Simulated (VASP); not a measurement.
Runs of VASP 6.6.1 on EuS. Symmetry: Fm-3m, No. 225, cubic system. The conventional cell has a = 5.957 Å, b = 5.957 Å, c = 5.957 Å, α = 90.00°, β = 90.00°, γ = 90.00°. Eu (site symmetry m-3m) has 6 S at 2.98 Å as nearest neighbours. S (site symmetry m-3m) is surrounded by 6 Eu at 2.98 Å. 

```tsv
level	gap on the mesh (eV)	pressure (GPa)	moment (μB)	relaxed volume (Å³/atom)
RPBE+D4	none	0.0	6.97	(a)
revPBE+D3	none	0.0	6.97	24.36
PBEsol+D4	none	0.0	6.89	22.85
revPBE+D3(BJ)	none	0.0	6.96	(b)
PBEsol+rVV10	none	0.0	6.89	23.15
```

Alike in all rows: task relaxation of cell and atoms; potentials or basis VASP PAW PBE potentials, release 64 (Eu, S); spin collinear, ferromagnetic start; cell relaxed; k mesh 8 × 8 × 8; cutoff (eV) 600; smearing fermi-dirac 0.05 eV.

Task: Fill in the values left out.

Result: (a) 24.32; (b) 23.62.

Caveats: the PAW data sets were made with another functional, which shifts forces and pressure a little; spin-orbit coupling is left out, which moves the levels of the heavy elements; a cell with one magnetic atom can't hold antiferromagnetic order, which such compounds often take; without U or exact exchange the f levels are misplaced, which can close gaps and shift moments and volumes; pairwise dispersion overbinds metals, which lowers pressure and volume; the volume moved by -14 % from the deposited cell, more than functionals usually miss (some runs); the volume moved by -11 % from the deposited cell, more than functionals usually miss (some runs).

A k mesh can miss the band edges, and the runs leave out spin-orbit coupling on Eu.

A gap of «none» marks a metal or a gap under the smearing width.

Runs at the PBE level aren't shown here.

Run times: 5 timed runs behind this (inputs of 2 atoms) needed 4 to 66 min of wall time each (median 6.9 min), on one MPI rank of Intel Xeon Platinum 8488C (Sapphire Rapids). Among them: PBEsol+D4 cell relaxation, 4 min; revPBE+D3(BJ) cell relaxation, 5.4 min; revPBE+D3 cell relaxation, 6.9 min; RPBE+D4 cell relaxation, 66 min. Launch command: `mpirun -np 1 vasp_std > vasp.out`. The times give a sense of scale, and aren't a controlled comparison. The hosts were shared, so the times are rough.
